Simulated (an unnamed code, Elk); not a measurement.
YbAg: Fourier components of the all-electron density

```
CELL_PARAMETERS angstrom
3.67870 0.00000 0.00000
0.00000 3.67870 0.00000
0.00000 0.00000 3.67870
ATOMIC_POSITIONS crystal
Yb 0.50000 0.50000 0.50000
Ag 0.00000 0.00000 0.00000
```

Atom numbers follow the list: Yb1, Ag2.

The cell is COD entry 2310067, as deposited and not checked against the literature; nothing was relaxed.

Where the f shell is localised, expect the real compound to differ from this run without U.

Spin–orbit coupling is left out, though it moves levels of the heavy atoms by tenths of an eV or more.

Computed with Elk 11.2.3 with local patches, DFT, PBE, all-electron APW+lo, Dirac cores, scalar-relativistic bands.

Settings: a Γ-centred 9×9×9 k mesh, Fermi–Dirac smearing of 0.0272 eV, R·Kmax = 8 on the mean sphere radius, lmax = 10, no spin polarisation; the unnamed code's LAPW agrees with Elk's plain run of this crystal in finding no gap (where the two part, Elk's levels and gaps are left out).

|F| is in electrons for the cell listed above (2 atoms), for atoms at rest (no thermal factor, no anomalous dispersion); h k l refer to that cell's reciprocal vectors, one member of each set of equal d and |F|.

| h k l | count | d (Å) | sin θ/λ (1/Å) | F modulus (e) |
| --- | --- | --- | --- | --- |
| 1 0 0 | 6 | 3.6787 | 0.136 | 21.59 |
| 1 -1 0 | 12 | 2.6012 | 0.192 | 98.04 |
| 1 1 1 | 8 | 2.1239 | 0.235 | ? |
| 0 0 2 | 6 | 1.8393 | 0.272 | 87.94 |
| 1 2 0 | 24 | 1.6452 | 0.304 | ? |
| 1 -2 1 | 24 | 1.5018 | 0.333 | 80.77 |
| 0 2 -2 | 12 | 1.3006 | 0.384 | 75.20 |
| 0 3 0 | 6 | 1.2262 | 0.408 | 17.95 |
| 1 -2 2 | 24 | 1.2262 | 0.408 | 17.96 |
| 3 1 0 | 24 | 1.1633 | 0.430 | 70.74 |
| 1 -3 1 | 24 | 1.1092 | 0.451 | 17.13 |
| 2 -2 -2 | 8 | 1.0619 | 0.471 | 67.10 |
| 3 -2 0 | 24 | 1.0203 | 0.490 | 16.38 |
| 3 -1 -2 | 48 | 0.9832 | 0.509 | 64.02 |
| 0 4 0 | 6 | 0.9197 | 0.544 | ? |
| 2 -2 -3 | 24 | 0.8922 | 0.560 | 15.02 |
| 4 -1 0 | 24 | 0.8922 | 0.560 | 15.01 |
| 1 1 4 | 36 | 0.8671 | 0.577 | 59.08 |
| 1 3 -3 | 24 | 0.8440 | 0.592 | 14.40 |
| 0 2 4 | 24 | 0.8226 | 0.608 | 57.05 |
| 1 4 -2 | 48 | 0.8028 | 0.623 | 13.81 |
| 3 2 3 | 24 | 0.7843 | 0.638 | 55.22 |
| 4 2 2 | 24 | 0.7509 | 0.666 | 53.58 |
| 3 0 4 | 24 | 0.7357 | 0.680 | 12.75 |
| 5 0 0 | 6 | 0.7357 | 0.680 | 12.73 |
| 1 3 4 | 48 | 0.7215 | 0.693 | 52.08 |
| 5 0 -1 | 24 | 0.7215 | 0.693 | 52.08 |
| 3 -3 3 | 8 | 0.7080 | 0.706 | 12.26 |
| 5 1 -1 | 24 | 0.7080 | 0.706 | 12.25 |
| 4 2 -3 | 48 | 0.6831 | 0.732 | 11.80 |

(1) Fill in the row 0 4 0.

(2) Fill in the row 1 2 0.

(3) Fill in the row 1 1 1.

(4) What is F(000)?

## Answers

(1) |F| = 61.38 e.

(2) |F| = 19.86 e.

(3) |F| = 20.95 e.

(4) The number of electrons in the cell, 117.

Wall times with 2 atoms in the input: unnamed code, 40 s, on one thread (processor not recorded). Time covers all that its run computed. The unnamed code was a development build.
